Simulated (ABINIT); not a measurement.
CaC2:

```
CELL_PARAMETERS angstrom
-1.93430 1.93430 3.20211
1.93430 -1.93430 3.20211
1.93430 1.93430 -3.20211
ATOMIC_POSITIONS crystal
Ca 0.00000 0.00000 0.00000
C 0.40211 0.40211 0.00000
C 0.59789 0.59789 0.00000
```

The cell comes from a database or a generator and needn't be the stable form of this composition.

```yaml
Program: ABINIT 10.8.3 (patched build)
Task: relaxation of cell and atoms
Functional: LDA
Potentials_or_basis: JTH PAW LDA v2.0
Cutoff: 517 eV
k_mesh: 10 × 10 × 10
Occupations: fermi-dirac, width 0.05 eV
Spin: no spin polarisation
```

At the start: pressure -4.3 GPa; volume 15.97 Å³/atom.

Problem. Where does the relaxation end?

Solution. Over 9 steps the energy falls by 17.6 meV/atom and the volume is 14.78 Å³/atom (-7.5 %); space group I4/mmm (No. 139, to 0.05 Å).

The path:
```tsv
step	energy change (eV)	largest force (eV/Å)	pressure (GPa)	volume (Å³)
1	0.0000	0.1757	-4.33	47.92
2	-0.0161	0.3311	-3.40	47.29
3	-0.0466	0.7233	-0.06	43.99
4	-0.0514	0.0944	0.13	44.51
5	-0.0519	0.0369	-0.15	44.54
6	-0.0525	0.1052	-0.21	44.46
7	-0.0528	0.0539	-0.09	44.36
8	-0.0528	0.0099	-0.02	44.34
9	-0.0528	0.0002	0.00	44.34
```

Final structure:
```
CELL_PARAMETERS angstrom
-1.87939 1.87939 3.13860
1.87939 -1.87939 3.13860
1.87939 1.87939 -3.13860
ATOMIC_POSITIONS crystal
Ca 0.00000 0.00000 0.00000
C 0.40023 0.40023 0.00000
C 0.59977 0.59977 0.00000
```

Caveat: the atomic spheres overlap.

The LDA cell relaxation behind this (3 atoms in its input) took 2.4 min of wall time on 4 MPI ranks of Arm Neoverse V1. Command: `mpirun --bind-to none -np 4 abinit run.abi > log 2>&1`. The host was shared with other jobs, which can slow a run.
